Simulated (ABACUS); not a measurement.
# NbTe2 (P-3m1) in ABACUS: further runs, part 2 of 2

ABACUS 3.10.1.

## 3. Equation of state, PBE, 27.42 Å³/atom (volume scaled by 0.96)

Contents of INPUT:

```
INPUT_PARAMETERS
suffix              NbTe2
calculation         scf
basis_type          lcao
pseudo_dir          ./
orbital_dir         ./
symmetry            1
dft_functional      pbe
ecutwfc             100
pseudo_rcut         10
nspin               1
nbands              28
ks_solver           genelpa
smearing_method     fd
smearing_sigma      0.00367493
scf_thr             1e-07
scf_nmax            100
mixing_type         broyden
mixing_beta         0.7
cal_force           1
cal_stress          1
out_mul             1
```

Contents of STRU:

```
ATOMIC_SPECIES
Te 127.6000 Te.upf
Nb 92.9064 Nb.upf

NUMERICAL_ORBITAL
Te_confined-atom_8au_2s2p2d.orb
Nb_confined-atom_7au_3s2p2d1f.orb

LATTICE_CONSTANT
1.8897261246

LATTICE_VECTORS
3.6701813738 0.0000000000 0.0000000000
-1.8350906868 3.1784703062 0.0000000000
0.0000000000 0.0000000000 7.0516564300

ATOMIC_POSITIONS
Direct

Te
0.0
2
0.3333333333 0.6666666667 0.2543677700 1 1 1
0.6666666667 0.3333333333 0.7456322300 1 1 1

Nb
0.0
1
0.0000000000 0.0000000000 0.0000000000 1 1 1
```

Contents of KPT:

```
K_POINTS
0
Gamma
8 8 4 0 0 0
```

Potentials or basis: PseudoDojo NC SR 0.4.1 PBE standard, DZP LCAO (the cutoffs set its grid).

On the command line:

```console
> OMP_NUM_THREADS=1 mpirun -np 4 abacus > log
```

It converged, with:

- Free energy: -7402.4339 eV
- Pressure: 4.9 GPa
- Largest force: 0.839 eV/Å
- Band gap on the k mesh: none (metal or under the smearing width)
- Mulliken charges: Te -0.16; Nb +0.33 e

Caveat: the atomic orbitals were generated for these runs and aren't a published set; Mulliken charges move with the basis; this functional lacks dispersion, which binds the layers, so the pressure and a relaxed spacing across them are unreliable; the basis of atomic orbitals isn't converged, which shifts pressures, moduli and gaps.

## 4. Equation of state, PBE, 27.99 Å³/atom (volume scaled by 0.98)

INPUT is that of step 3.

STRU: that of step 3 with these lines changed.

```diff
@@ -12,5 +12,5 @@
 LATTICE_VECTORS
-3.6701813738 0.0000000000 0.0000000000
--1.8350906868 3.1784703062 0.0000000000
-0.0000000000 0.0000000000 7.0516564300
+3.6954937694 0.0000000000 0.0000000000
+-1.8477468846 3.2003914837 0.0000000000
+0.0000000000 0.0000000000 7.1002900801
```

KPT is that of step 3.

On the command line:

```console
> OMP_NUM_THREADS=1 mpirun -np 4 abacus > log
```

The run converged. Its results:

```yaml
Free_energy: -7402.4763 eV
Pressure: 3.1 GPa
Largest_force: 0.570 eV/Å
Band_gap_on_the_k_mesh: none (metal or under the smearing width)
Mulliken_charges: Te -0.17; Nb +0.35 e
```

Caveat: the atomic orbitals were generated for these runs and aren't a published set; Mulliken charges move with the basis; this functional lacks dispersion, which binds the layers, so the pressure and a relaxed spacing across them are unreliable; the basis of atomic orbitals isn't converged, which shifts pressures, moduli and gaps.

## 5. Equation of state, PBE, 28.56 Å³/atom

INPUT is that of step 4.

STRU: that of step 4 with these lines changed.

```diff
@@ -12,5 +12,5 @@
 LATTICE_VECTORS
-3.6954937694 0.0000000000 0.0000000000
--1.8477468846 3.2003914837 0.0000000000
-0.0000000000 0.0000000000 7.1002900801
+3.7204640793 0.0000000000 0.0000000000
+-1.8602320396 3.2220164065 0.0000000000
+0.0000000000 0.0000000000 7.1482664684
```

KPT is that of step 4.

On the command line:

```console
> OMP_NUM_THREADS=1 mpirun -np 4 abacus > log
```

It converged, with:

* Free energy: -7402.4998 eV
* Pressure: 1.4 GPa
* Largest force: 0.319 eV/Å
* Band gap on the k mesh: none (metal or under the smearing width)
* Mulliken charges: Te -0.19; Nb +0.37 e

Caveat: the atomic orbitals were generated for these runs and aren't a published set; Mulliken charges move with the basis; this functional lacks dispersion, which binds the layers, so the pressure and a relaxed spacing across them are unreliable; the basis of atomic orbitals isn't converged, which shifts pressures, moduli and gaps.

## 6. Equation of state, PBE, 29.13 Å³/atom (volume scaled by 1.02)

INPUT is that of step 5.

STRU: that of step 5 with these lines changed.

```diff
@@ -12,5 +12,5 @@
 LATTICE_VECTORS
-3.7204640793 0.0000000000 0.0000000000
--1.8602320396 3.2220164065 0.0000000000
-0.0000000000 0.0000000000 7.1482664684
+3.7451036323 0.0000000000 0.0000000000
+-1.8725518161 3.2433548854 0.0000000000
+0.0000000000 0.0000000000 7.1956073611
```

KPT is that of step 5.

Potentials or basis: PseudoDojo NC SR 0.4.1 PBE standard, DZP LCAO (the cutoffs set its grid).

On the command line:

```console
> OMP_NUM_THREADS=1 mpirun -np 4 abacus > log
```

It converged, with:

```yaml
Free_energy: -7402.5062 eV
Pressure: -0.2 GPa
Largest_force: 0.086 eV/Å
Band_gap_on_the_k_mesh: none (metal or under the smearing width)
Mulliken_charges: Te -0.20; Nb +0.39 e
```

Caveat: the atomic orbitals were generated for these runs and aren't a published set; Mulliken charges move with the basis; this functional lacks dispersion, which binds the layers, so the pressure and a relaxed spacing across them are unreliable; the basis of atomic orbitals isn't converged, which shifts pressures, moduli and gaps.

## 7. Equation of state, PBE, 29.71 Å³/atom (volume scaled by 1.04)

INPUT is that of step 6.

STRU: that of step 6 with these lines changed.

```diff
@@ -12,5 +12,5 @@
 LATTICE_VECTORS
-3.7451036323 0.0000000000 0.0000000000
--1.8725518161 3.2433548854 0.0000000000
-0.0000000000 0.0000000000 7.1956073611
+3.7694231685 0.0000000000 0.0000000000
+-1.8847115842 3.2644162215 0.0000000000
+0.0000000000 0.0000000000 7.2423333935
```

KPT is that of step 6.

On the command line:

```console
> OMP_NUM_THREADS=1 mpirun -np 4 abacus > log
```

The run converged. Its results:

```yaml
Free_energy: -7402.4970 eV
Pressure: -1.5 GPa
Largest_force: 0.130 eV/Å
Band_gap_on_the_k_mesh: none (metal or under the smearing width)
Mulliken_charges: Te -0.20; Nb +0.41 e
```

Caveat: the atomic orbitals were generated for these runs and aren't a published set; Mulliken charges move with the basis; this functional lacks dispersion, which binds the layers, so the pressure and a relaxed spacing across them are unreliable; the basis of atomic orbitals isn't converged, which shifts pressures, moduli and gaps.

## 8. Equation of state, PBE, 30.28 Å³/atom (volume scaled by 1.06)

INPUT is that of step 7.

STRU: that of step 7 with these lines changed.

```diff
@@ -12,5 +12,5 @@
 LATTICE_VECTORS
-3.7694231685 0.0000000000 0.0000000000
--1.8847115842 3.2644162215 0.0000000000
-0.0000000000 0.0000000000 7.2423333935
+3.7934328806 0.0000000000 0.0000000000
+-1.8967164403 3.2852092421 0.0000000000
+0.0000000000 0.0000000000 7.2884641493
```

KPT is that of step 7.

On the command line:

```console
> OMP_NUM_THREADS=1 mpirun -np 4 abacus > log
```

It converged, with:

```yaml
Free_energy: -7402.4737 eV
Pressure: -2.8 GPa
Largest_force: 0.332 eV/Å
Band_gap_on_the_k_mesh: none (metal or under the smearing width)
Mulliken_charges: Te -0.21; Nb +0.43 e
```

Caveat: the atomic orbitals were generated for these runs and aren't a published set; Mulliken charges move with the basis; this functional lacks dispersion, which binds the layers, so the pressure and a relaxed spacing across them are unreliable; the basis of atomic orbitals isn't converged, which shifts pressures, moduli and gaps.

## 9. Equation of state, PBE

Potentials or basis: PseudoDojo NC SR 0.4.1 PBE standard, DZP LCAO (the cutoffs set its grid).

No new run: the results of the series are fitted here.

What came out:

| Item | Value |
| --- | --- |
| Equilibrium volume | 29.07 Å³/atom |
| Bulk modulus at fixed shape and positions | 75 GPa |
| Pressure derivative of the bulk modulus | 4.3 |

Energy against volume, from the lowest point:
| volume (Å³/atom) | energy (meV/atom) |
| --- | --- |
| 26.849 | 45.41 |
| 27.421 | 24.10 |
| 27.992 | 9.96 |
| 28.563 | 2.12 |
| 29.134 | 0.00 |
| 29.706 | 3.06 |
| 30.277 | 10.82 |

Caveat: the atomic orbitals were generated for these runs and aren't a published set; the cell was scaled at fixed shape and fractional positions, which overstates the stiffness of a crystal with free parameters, most of all of layers and chains; this functional lacks dispersion, which binds the layers, so the pressure and a relaxed spacing across them are unreliable; the basis of atomic orbitals isn't converged, which shifts pressures, moduli and gaps.
